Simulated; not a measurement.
**TiO2: a vibration from a frozen displacement**

These are results of an electronic-structure code, DFT PBE, scalar-relativistic, plane waves, PAW, not measurements. Settings: plane waves to 420 eV, k-mesh 6×6×10 (Γ-centred), Gaussian smearing 0.05 eV. No spin polarisation. Energies are free energies at this smearing, counted from the undisturbed cell; pressure is positive in compression.

The starting cell (relaxed at this level):

```xyz
6
Lattice="4.6431 0.0000 0.0000 0.0000 4.6431 0.0000 0.0000 0.0000 2.9640" Properties=species:S:1:pos:R:3 pbc="T T T"
Ti    0.0000    0.0000    0.0000
Ti    2.3215    2.3215    1.4820
O     1.4166    1.4166    0.0000
O     0.9049    3.7382    1.4820
O     3.2264    3.2264    0.0000
O     3.7382    0.9049    1.4820
```

Every Ti atom is moved by x along the Cartesian unit vector (0.000, 0.000, 1.000); the cell and all other atoms stay fixed. The cell's volume is 63.90 Å³; the moved atoms weigh 95.734 u together and the others 63.996 u. Some rows repeat others by symmetry and weren't run.

```
  x (Å)  ΔE (meV/cell) total force on the moved atoms along the move (eV/Å) pressure (GPa)
-0.5000        2255.87                                               16.3692         36.9763
-0.4375        1378.76                                               11.8088         27.8199
-0.3750         765.18                                                7.9482         20.0658
-0.3125         369.40                                                4.8472         13.6960
-0.2500         142.71                                                2.5404          8.6446
-0.1875          35.45                                                1.0192          4.8198
-0.1250           0.42                                                0.2096          2.1368
-0.0625          -2.32                                               -0.0480          0.5414
 0.0000           0.00                                                0.0000          0.0112
 0.0625          -2.32                                                0.0480          0.5414
 0.1250           0.42                                               -0.2096          2.1368
 0.1875          35.45                                               -1.0192          4.8198
 0.2500         142.71                                               -2.5404          8.6446
 0.3125         369.40                                               -4.8472         13.6960
 0.3750         765.18                                               -7.9482         20.0658
 0.4375        1378.76                                              -11.8088         27.8199
 0.5000        2255.87                                              -16.3692         36.9763
```

Q: What frequency belongs to this motion?

A: The force constant is k = −dF/dx = -0.768 eV/Å², from the parabola through x = -0.0625, 0 and 0.0625. In every cell the moved atoms swing against the rest, so the mass is μ = m₁m₂/(m₁ + m₂) = 38.356 u, and ν̃ = 521.5 cm⁻¹ × √(|k|/μ) = 74i cm⁻¹. Steps this long are already anharmonic: the energies of the same points give k = -1.190 eV/Å², so the harmonic k is uncertain by that gap or more. The pattern needn't be a normal mode: ν̃² is then a weighted mean of the squared nonzero frequencies at the zone centre of this cell, taken without macroscopic field, so it lies between the lowest and the highest of them, and at least one of them is imaginary.

Q: Where does the displacement stop?

A: The energy turns up again: a parabola through the lowest point and its two neighbours puts the minimum at x ≈ -0.06 Å, 2 meV a cell below the start. A quartic well E = kx²/2 + bx⁴ through that position would be −kx₀²/4 = 1 meV deep. For scale, k_BT is 26 meV at 300 K, but cells are coupled, so the depth doesn't fix a transition temperature; relaxing the other atoms and the cell can only lower the minimum further below this start.

Cost: 9 runs of about 1.6 core-minutes in all, on AMD EPYC 7R43 (Zen 3) (shared hosts).